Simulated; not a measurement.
Take a crystal in which Pd has been replaced by Ru on all its sites, with the cell rescaled by a rough guess (in some cases also distorted within its space group) and nothing relaxed:

```cif
data_structure
_symmetry_space_group_name_H-M 'P 1'
_symmetry_Int_Tables_number 1
_cell_length_a 4.5348
_cell_length_b 4.5348
_cell_length_c 4.5348
_cell_angle_alpha 90.000
_cell_angle_beta 90.000
_cell_angle_gamma 90.000
_cell_volume 93.25
loop_
_atom_site_label
_atom_site_type_symbol
_atom_site_fract_x
_atom_site_fract_y
_atom_site_fract_z
_atom_site_occupancy
In1 In 0.00000 0.50000 0.50000 1
In2 In 0.50000 0.00000 0.50000 1
In3 In 0.50000 0.50000 0.00000 1
Ru1 Ru 0.00000 0.00000 0.00000 1
```

The calculation used an electronic-structure code, DFT PBE, scalar-relativistic, plane waves, PAW.

Cutoff 420 eV; k points 10×10×10 on the computed 4-atom cell (Γ-centred); Gaussian smearing, width 0.10 eV; no spin polarisation.

Q: Will this cell want to expand or contract, and how hard?

A: The pressure is -9.0 GPa (positive in compression), so the cell would contract.

Q: Is it a metal on this mesh?

A: Yes, a band crosses the Fermi level.

Q: What is its energy against the elements in their standard states?

A: +0.425 eV/atom at this unrelaxed geometry, with the elements in the same functional.

Timing: 3 timed runs behind this took 5.1 to 31 s of wall time each, on 1 to 4 threads (processor not recorded). For example: PBE single point, 20 s on one thread. The program was a development build.
